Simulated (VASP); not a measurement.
# Ta2CS2 (P-3m1) in VASP: a series of runs

One crystal, Ta2CS2, is run at these levels: PBE; tasks: single point.

All numbers are computed with VASP 6.6.1; they aren't measurements. Logs are shortened: lines on timing, memory, paths and dates and some standing lists are left out, and cuts for length are marked.

### 1 The crystal as given

The structure is trigonal, space group P-3m1 (No. 164). The conventional cell has a = 3.287 Å, b = 3.287 Å, c = 8.824 Å, α = 90.00°, β = 90.00°, γ = 120.00°. Ta (site symmetry 3m) is surrounded by 3 C at 2.24 Å and 3 S at 2.48 Å. C (site symmetry -3m) has 6 Ta at 2.24 Å as nearest neighbours. S (site symmetry 3m) is surrounded by 3 Ta at 2.48 Å.

The cell comes from a database or a generator and needn't be the stable form of this composition.

### 2 Single point, PBE

File INCAR:

```
SYSTEM = Ta2CS2
PREC = Accurate
ENCUT = 520
EDIFF = 1E-6
ISMEAR = 0
SIGMA = 0.1
LREAL = .False.
LASPH = .True.
NELM = 80
ALGO = Fast
ISIF = 2
LWAVE = .False.
LCHARG = .True.
GGA = PE
LELF = .True.
LVHAR = .True.
NBANDS = 27
```

File KPOINTS:

```
Automatic mesh
0
Gamma
  6 6 2
  0 0 0
```

File POSCAR:

```
Ta2CS2
1.0
    3.2867646200      0.0000000000      0.0000000000
   -1.6433823100      2.8464214800      0.0000000000
    0.0000000000      0.0000000000      8.8236942300
Ta C S
2 1 2
Direct
    0.6666666900      0.3333333400      0.8658250600
    0.3333333400      0.6666666900      0.1341749100
    0.0000000000      0.0000000000      0.0000000000
    0.3333333400      0.6666666900      0.6841193400
    0.6666666900      0.3333333400      0.3158806600
```

Potentials or basis: VASP PAW PBE potentials, release 64 (Ta_pv, C, S).

The run is started by

```
$ cat potpaw_PBE.64/Ta_pv/POTCAR potpaw_PBE.64/C/POTCAR potpaw_PBE.64/S/POTCAR > POTCAR
$ mpirun -np 1 vasp_std > vasp.out
```

OUTCAR:

```text
SYSTEM = Ta2CS2
   PREC = Accurate
   ENCUT = 520
   EDIFF = 1E-6
   ISMEAR = 0
   LREAL = .False.
   LASPH = .True.
   NELM = 80
   ISIF = 2
   GGA = PE

 ion  position               nearest neighbor table
   1  0.667  0.333  0.866-   3 2.24   3 2.24   3 2.24   4 2.48   4 2.48   4 2.48   2 3.03   2 3.03
                             2 3.03
   2  0.333  0.667  0.134-   3 2.24   3 2.24   3 2.24   5 2.48   5 2.48   5 2.48   1 3.03   1 3.03
                             1 3.03
   3  0.000  0.000  0.000-   2 2.24   2 2.24   2 2.24   1 2.24   1 2.24   1 2.24
   4  0.333  0.667  0.684-   1 2.48   1 2.48   1 2.48
   5  0.667  0.333  0.316-   2 2.48   2 2.48   2 2.48

  LATTYP: Found a hexagonal cell.
 ALAT       =     3.2867646200
 C/A-ratio  =     2.6846139746

  Lattice vectors:

 A1 = (   3.2867646200,   0.0000000000,   0.0000000000)
 A2 = (  -1.6433823100,   2.8464214800,   0.0000000000)
 A3 = (   0.0000000000,   0.0000000000,   8.8236942300)

Analysis of symmetry for initial positions (statically):
=====================================================================
 Subroutine PRICEL returns:
 Original cell was already a primitive cell.

 Routine SETGRP: Setting up the symmetry group for a
 hexagonal supercell.

 Subroutine GETGRP returns: Found 12 space group operations
 (whereof 12 operations were pure point group operations)
 out of a pool of 24 trial point group operations.

The static configuration has the point symmetry D_3d.

Analysis of symmetry for dynamics (positions and initial velocities):
=====================================================================
 Subroutine PRICEL returns:
 Original cell was already a primitive cell.

 Routine SETGRP: Setting up the symmetry group for a
 hexagonal supercell.

 Subroutine GETGRP returns: Found 12 space group operations
 (whereof 12 operations were pure point group operations)
 out of a pool of 24 trial point group operations.

The dynamic configuration has the point symmetry D_3d.

 Subroutine INISYM returns: Found 12 space group operations
 (whereof 12 operations are pure point group operations),
 and found     1 'primitive' translations

----------------------------------------------------------------------------------------

                                     Primitive cell

  volume of cell :      82.5502

  direct lattice vectors                    reciprocal lattice vectors
     3.286764620  0.000000000  0.000000000     0.304250567  0.175659158  0.000000000
    -1.643382310  2.846421480  0.000000000     0.000000000  0.351318316  0.000000000
     0.000000000  0.000000000  8.823694230     0.000000000  0.000000000  0.113331216

  length of vectors
     3.286764620  3.286764467  8.823694230     0.351318299  0.351318316  0.113331216

  position of ions in fractional coordinates (direct lattice)
     0.666666690  0.333333340  0.865825060
     0.333333340  0.666666690  0.134174910
     0.000000000  0.000000000  0.000000000
     0.333333340  0.666666690  0.684119340
     0.666666690  0.333333340  0.315880660

  ion indices of the primitive-cell ions
   primitive index   ion index
                 1           1
                 2           2
                 3           3
                 4           4
                 5           5

----------------------------------------------------------------------------------------

 KPOINTS: Automatic mesh

Automatic generation of k-mesh.
 Grid dimensions read from file:
 generate k-points for:    6    6    2

 Generating k-lattice:

  Cartesian coordinates                     Fractional coordinates (reciprocal lattice)
     0.050708428  0.029276526  0.000000000     0.166666667 -0.000000000  0.000000000
     0.000000000  0.058553053  0.000000000     0.000000000  0.166666667  0.000000000
     0.000000000  0.000000000  0.056665608     0.000000000  0.000000000  0.500000000

  Length of vectors
     0.058553050  0.058553053  0.056665608

  Shift w.r.t. Gamma in fractional coordinates (k-lattice)
     0.000000000  0.000000000  0.000000000

 Subroutine IBZKPT returns following result:
 ===========================================

 Found     14 irreducible k-points:

 Following reciprocal coordinates:
            Coordinates               Weight
  0.000000  0.000000  0.000000      1.000000
  0.166667  0.000000  0.000000      6.000000
  0.333333 -0.000000  0.000000      6.000000
  0.500000  0.000000  0.000000      3.000000
  0.166667  0.166667  0.000000      6.000000
  0.333333  0.166667  0.000000     12.000000
  0.333333  0.333333  0.000000      2.000000
  0.000000  0.000000  0.500000      1.000000
  0.166667  0.000000  0.500000      6.000000
  0.333333 -0.000000  0.500000      6.000000
  0.500000  0.000000  0.500000      3.000000
  0.166667  0.166667  0.500000      6.000000
  0.333333  0.166667  0.500000     12.000000
  0.333333  0.333333  0.500000      2.000000
   k-points           NKPTS =     14   k-points in BZ     NKDIM =     14   number of bands    NBANDS=     27
   number of dos      NEDOS =    301   number of ions     NIONS =      5
   total plane-waves  NPLWV =  40320
   dimension x,y,z NGX =    24 NGY =   24 NGZ =   70
   dimension x,y,z NGXF=    48 NGYF=   48 NGZF=  140
   ions per type =               2   1   2
   NGX,Y,Z   is equivalent  to a cutoff of  12.14, 12.14, 13.19 a.u.
   NGXF,Y,Z  is equivalent  to a cutoff of  24.28, 24.28, 26.38 a.u.
 SYSTEM =  Ta2CS2
   PREC   = accura    normal or accurate (medium, high low for compatibility)
   ISTART =      0    job   : 0-new  1-cont  2-samecut
   ICHARG =      2    charge: 1-file 2-atom 10-const
   ISPIN  =      1    spin polarized calculation?
   LNONCOLLINEAR =      F non collinear calculations
   LSORBIT =      F    spin-orbit coupling
   LASPH  =      T    aspherical Exc in radial PAW
   ENCUT  =  520.0 eV  38.22 Ry    6.18 a.u.   6.11  6.11 16.41*2*pi/ulx,y,z
   NELM   =     80;   NELMIN=  2; NELMDL= -5     # of ELM steps
   EDIFF  = 0.1E-05   stopping-criterion for ELM
   LREAL  =      F    real-space projection
   EDIFFG = 0.1E-04   stopping-criterion for IOM
   NSW    =      0    number of steps for IOM
   IBRION =     -1    ionic relax: 0-MD 1-quasi-New 2-CG
   NFREE  =      0    steps in history (QN), initial steepest desc. (CG)
   ISIF   =      2    stress and relaxation
   ISYM   =      2    0-nonsym 1-usesym 2-fastsym
   POTIM  = 0.5000    time-step for ionic-motion
   TEBEG  =    0.0;   TEEND  =   0.0 temperature during run
   PSTRESS=    0.0 pullay stress
   NELECT =      38.0000    total number of electrons
   NUPDOWN=      -1.0000    fix difference up-down
   EMIN   =  10.00;   EMAX   =-10.00  energy-range for DOS
   EFERMI =   0.00;   METHOD = LEGACY
   ISMEAR =     0;   SIGMA  =   0.10  broadening in eV -4-tet -1-fermi 0-gaus
   EFERMI_NEDOS =   21; number of points for ismear=-14 and -15
   IALGO  =     68    algorithm
   IMIX   =      4    mixing-type and parameters
     AMIX     =   0.40;   BMIX     =  1.00
     AMIX_MAG =   1.60;   BMIX_MAG =  1.00
  volume/ion in A,a.u.               =      16.51       111.42
  Fermi-wavevector in a.u.,A,eV,Ry     =   1.264047  2.388703 21.739596  1.597815
  Thomas-Fermi vector in A             =   2.397373
   LORBIT       =      0    0 simple, 1 ext, 2 COOP (PROOUT), +10 PAW based schemes
   GGA     = PE    functional components
   LHFCALC =     F    Hartree Fock is set to
   AEXX    =    0.0000 exact exchange contribution
   IVDW    =     0    specifies the selected vdW correction
   LEPSILON=     F    determine dielectric tensor
   LRPA    =     F    only Hartree local field effects (RPA)
 non-spin polarized calculation
 RMM-DIIS sequential band-by-band and
 Gauss-broadening in eV      SIGMA  =   0.10
  energy-cutoff  :      520.00
  volume of cell :       82.55
 maximum number of plane-waves:      2268
   NGX = 13   NGY = 13   NGZ = 33

 number of electron      37.9999993 magnetization

 Free energy of the ion-electron system (eV)
  ---------------------------------------------------
  ext. energy  EPLUGINS =         0.00000000
  ---------------------------------------------------
  free energy    TOTEN  =       -45.77485419 eV

  energy without entropy =      -45.75990821  energy(sigma->0) =      -45.76738120

 E-fermi :   5.5392     XC(G=0): -10.9983

 val. band max:        5.5264932572   @ k =   0.1667   0.1667   0.0000
 cond. band min:       5.5492667433   @ k =   0.1667   0.1667   0.5000
 fundamental gap:      0.0227734861
 Fermi energy:         5.5391873600

 k-point     1 :       0.0000    0.0000    0.0000
  band No.  band energies     occupation
      1     -29.6984      2.00000
      2     -29.3627      2.00000
      3     -29.3627      2.00000
      4     -29.2899      2.00000
      5     -29.2899      2.00000
      6     -29.2602      2.00000
[... 19 lines left out ...]
     26       8.7948      0.00000
     27      10.3130      0.00000

 k-point     2 :       0.1667    0.0000    0.0000
  band No.  band energies     occupation
      1     -29.6753      2.00000
      2     -29.4761      2.00000
      3     -29.3948      2.00000
      4     -29.3625      2.00000
      5     -29.2993      2.00000
      6     -29.2464      2.00000
[... 19 lines left out ...]
     26       9.3166      0.00000
     27      11.1790      0.00000

 k-point     3 :       0.3333   -0.0000    0.0000
  band No.  band energies     occupation
      1     -29.6994      2.00000
      2     -29.6468      2.00000
      3     -29.4529      2.00000
      4     -29.4378      2.00000
      5     -29.3239      2.00000
      6     -29.2651      2.00000
[... 19 lines left out ...]
     26      10.9429      0.00000
     27      12.0026      0.00000

 k-point     4 :       0.5000    0.0000    0.0000
  band No.  band energies     occupation
      1     -29.7770      2.00000
      2     -29.7053      2.00000
      3     -29.4802      2.00000
      4     -29.4104      2.00000
      5     -29.3375      2.00000
      6     -29.2961      2.00000
[... 19 lines left out ...]
     26      10.7318      0.00000
     27      11.4185      0.00000

 k-point     5 :       0.1667    0.1667    0.0000
  band No.  band energies     occupation
      1     -29.6682      2.00000
      2     -29.5878      2.00000
      3     -29.4946      2.00000
      4     -29.3851      2.00000
      5     -29.3475      2.00000
      6     -29.2521      2.00000
[... 19 lines left out ...]
     26      10.4765      0.00000
     27      11.4062      0.00000

 k-point     6 :       0.3333    0.1667    0.0000
  band No.  band energies     occupation
      1     -29.7286      2.00000
      2     -29.6732      2.00000
      3     -29.5389      2.00000
      4     -29.4216      2.00000
      5     -29.3647      2.00000
      6     -29.2835      2.00000
[... 144 lines left out ...]
      1     -29.7770      2.00000
      2     -29.7053      2.00000
      3     -29.4802      2.00000
      4     -29.4104      2.00000
      5     -29.3375      2.00000
      6     -29.2961      2.00000
[... 19 lines left out ...]
     26      10.4336      0.00000
     27      11.8089      0.00000

 k-point    12 :       0.1667    0.1667    0.5000
  band No.  band energies     occupation
      1     -29.6681      2.00000
      2     -29.5878      2.00000
      3     -29.4946      2.00000
      4     -29.3850      2.00000
      5     -29.3475      2.00000
      6     -29.2521      2.00000
[... 19 lines left out ...]
     26      10.3036      0.00000
     27      11.2810      0.00000

 k-point    13 :       0.3333    0.1667    0.5000
  band No.  band energies     occupation
      1     -29.7286      2.00000
      2     -29.6732      2.00000
      3     -29.5389      2.00000
      4     -29.4216      2.00000
      5     -29.3647      2.00000
      6     -29.2835      2.00000
[... 19 lines left out ...]
     26      11.0800      0.00000
     27      11.4692      0.00000

 k-point    14 :       0.3333    0.3333    0.5000
  band No.  band energies     occupation
      1     -29.6693      2.00000
      2     -29.6533      2.00000
      3     -29.6533      2.00000
      4     -29.4821      2.00000
      5     -29.3234      2.00000
      6     -29.3234      2.00000
[... 19 lines left out ...]
     26      11.1482      0.00000
     27      11.3677      0.00000

------------------------ aborting loop because EDIFF is reached ----------------------------------------

  FORCE on cell =-STRESS in cart. coord.  units (eV):
  Direction    XX          YY          ZZ          XY          YZ          ZX
  --------------------------------------------------------------------------------------
  -------------------------------------------------------------------------------------
  Total        0.6048681      0.6048680      1.3460693     -0.0000000      0.0000000     -0.0000000
  in kB       11.7395924     11.7395909     26.1252072     -0.0000000      0.0000000     -0.0000000
  external PRESSURE =      16.5347968 kB  Pullay stress =       0.0000000 kB

 VOLUME and BASIS-vectors are now :
 -----------------------------------------------------------------------------
  energy-cutoff  :      520.00
  volume of cell :       82.55
      direct lattice vectors                 reciprocal lattice vectors
     3.286764620  0.000000000  0.000000000     0.304250567  0.175659158  0.000000000
    -1.643382310  2.846421480  0.000000000     0.000000000  0.351318316  0.000000000
     0.000000000  0.000000000  8.823694230     0.000000000  0.000000000  0.113331216

 POSITION                                       TOTAL-FORCE (eV/Angst)
 -----------------------------------------------------------------------------------
      1.64338      0.94881      7.63978         0.000000      0.000000      0.153496
     -0.00000      1.89761      1.18392        -0.000000     -0.000000     -0.153496
      0.00000      0.00000      0.00000         0.000000      0.000000      0.000000
     -0.00000      1.89761      6.03646        -0.000000      0.000000     -0.239179
      1.64338      0.94881      2.78723         0.000000     -0.000000      0.239179
 -----------------------------------------------------------------------------------
    total drift:                               -0.000037     -0.000065      0.000115

  FREE ENERGIE OF THE ION-ELECTRON SYSTEM (eV)
  ---------------------------------------------------
  free  energy   TOTEN  =       -45.7748541940 eV

  energy  without entropy=      -45.7599082057  energy(sigma->0) =      -45.76738120
```

Run time: 41 s. Hardware: 1 thread of Intel Xeon Platinum 8488C (Sapphire Rapids), shared host; peak memory 0.2 GiB.

What came out:

```yaml
Free_energy: -45.7749 eV
Pressure: 1.7 GPa
Largest_force: 0.239 eV/Å
Band_gap_on_the_k_mesh: none (metal or under the smearing width)
```

Forces on the atoms (eV/Å):
```
Ta   0.000  0.000  0.153
Ta   0.000  0.000 -0.153
C    0.000  0.000  0.000
S    0.000  0.000 -0.239
S    0.000  0.000  0.239
```

Caveat: the k mesh is coarse (spacing up to 0.37 Å⁻¹), so the values aren't converged; this functional lacks dispersion, which binds the layers, so the pressure and a relaxed spacing across them are unreliable. Spin-orbit coupling is left out, which matters for the levels of Ta.

(Continued in part 2 of 2.)
